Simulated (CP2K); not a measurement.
SnS:

```xyz
4
Lattice="6.1032 0.0000 0.0000 -4.6936 3.9012 0.0000 0.0000 0.0000 4.1770" Properties=species:S:1:pos:R:3 pbc="T T T"
Sn   -3.3980    3.4330    3.1327
Sn    4.8076    0.4681    1.0442
S    -0.9255    2.5397    3.1327
S     2.3351    1.3615    1.0442
```

Measurements of this composition are mostly on another form, of space group No. 62.

```yaml
Program: CP2K 2026.2
Task: relaxation of cell and atoms
Functional: LDA
Potentials_or_basis: GTH_POTENTIALS Sn GTH-PADE-q4, S GTH-PADE-q6; TZVP-MOLOPT-PBE-GTH basis
Density_cutoff: 6123 eV
k_mesh: 5 × 5 × 5
Occupations: fermi-dirac, width 0.01 eV
Spin: no spin polarisation
```

At the start: pressure -5.1 GPa; volume 24.86 Å³/atom.

Task: How do energy, volume and symmetry change on relaxing?

Result: Over 16 steps the energy falls by 41.2 meV/atom and the volume is 22.52 Å³/atom (-9.4 %); space group Cmcm (No. 63, to 0.05 Å).

The path:
| step | energy change (eV) | largest force (eV/Å) | volume (Å³) |
| --- | --- | --- | --- |
| 1 | 0.0000 | 0.5324 | 99.06 |
| 2 | -0.1096 | 0.4763 | 93.93 |
| 3 | -0.1192 | 0.2951 | 94.73 |
| 4 | -0.1248 | 0.2505 | 94.57 |
| 5 | -0.1568 | 0.0188 | 91.97 |
| 6 | -0.1585 | 0.0276 | 91.25 |
| 7 | -0.1588 | 0.0198 | 91.08 |
| 8 | -0.1592 | 0.0422 | 90.93 |
| 9 | -0.1599 | 0.0652 | 90.74 |
| 10 | -0.1613 | 0.0865 | 90.38 |
| 11 | -0.1631 | 0.0761 | 89.98 |
| 12 | -0.1644 | 0.0497 | 89.83 |
| 13 | -0.1647 | 0.0260 | 89.95 |
| 14 | -0.1647 | 0.0170 | 90.03 |
| 15 | -0.1648 | 0.0184 | 90.06 |
| 16 | -0.1648 | 0.0184 | 90.06 |

Final structure:
```xyz
4
Lattice="5.9343 0.0000 0.0000 -4.5637 3.7932 0.0000 0.0000 0.0000 4.0010" Properties=species:S:1:pos:R:3 pbc="T T T"
Sn   -3.2765    3.3281    3.0007
Sn    4.6471    0.4651    1.0002
S    -0.8652    2.4568    3.0007
S     2.2357    1.3364    1.0002
```

Caveat: the printed path begins after the first move; the basis of atomic orbitals isn't converged, which shifts pressures, moduli and gaps.

The LDA cell relaxation behind this (4 atoms in its input) took 3.1 min of wall time on 2 threads of Arm Neoverse V1. Command: `OMP_NUM_THREADS=2 cp2k.psmp -i sns_vcrelax.inp -o sns_vcrelax.out`. The host was shared, so the time is rough.
